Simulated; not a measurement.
This input for LaH3 was spoiled on purpose:

```yaml
crystal:
  lattice:
    - [-1.9636243895, 1.9636243895, 2.8015290472]
    - [1.9636243895, -1.9636243895, 2.8015290472]
    - [1.9636243895, 1.9636243895, -2.8015290472]
  atoms:
    - { symbol: H, position: [0.75, 0.25, 0.5] }
    - { symbol: H, position: [0.25, 0.75, 0.5] }
    - { symbol: H, position: [0.5, 0.5, 0.0] }
    - { symbol: La, position: [0.0, 0.0, 0.0] }
basis:
  ecutwfc: 420
  ecutrho_ratio: 4
kpoints:
  mp_grid: { grid: [12, 12, 12] }
hamiltonian:
  xc: pbe
scf:
  occupations: { method: gaussian, width: 0.05 }
  mixing: { algorithm: anderson, beta: 1.5, ndim: 1, preconditioner: none }
  max_iter: 100
output:
  forces: true
  stress: true
magnetization:
  noncollinear: true
  spin_orbit: true
```

Launched as:
```sh
dft run input.yaml --threads 4 --pin off --max-ram 7168MiB --backend cpu --events-out ev --progress --plain --runs-dir out
```

**Question.** What is wrong with it?

**Answer.** Mixing far too strong. Against the sound input: scf.mixing: {"algorithm": "anderson", "beta": 1.5, "ndim": 1, "preconditioner": "none"} (the cap on iterations is only a precaution).

What the program printed:

```
Error: invalid value for `scf.mixing.beta`: must be finite and in (0, 1]; got 1.5
```

The input was refused before any iteration. Run time: 0.02 s on 4 threads of Arm Neoverse V2, on a shared host, peak memory 0.032 GiB. The run before the change (PBE with spin–orbit coupling, 420 eV, 12×12×12 mesh) gave:

```tsv
run	P (GPa)	gap on the mesh (eV)	cell moment (μB)	largest force component (eV/Å)
sound	-0.1	metal	0.00 (no moment typed)	0.000
```

The chain of runs began from a structure of the Materials Project database, expanded in volume; all values here are this work's own. Such entries can be computed or ordered models and not known phases.
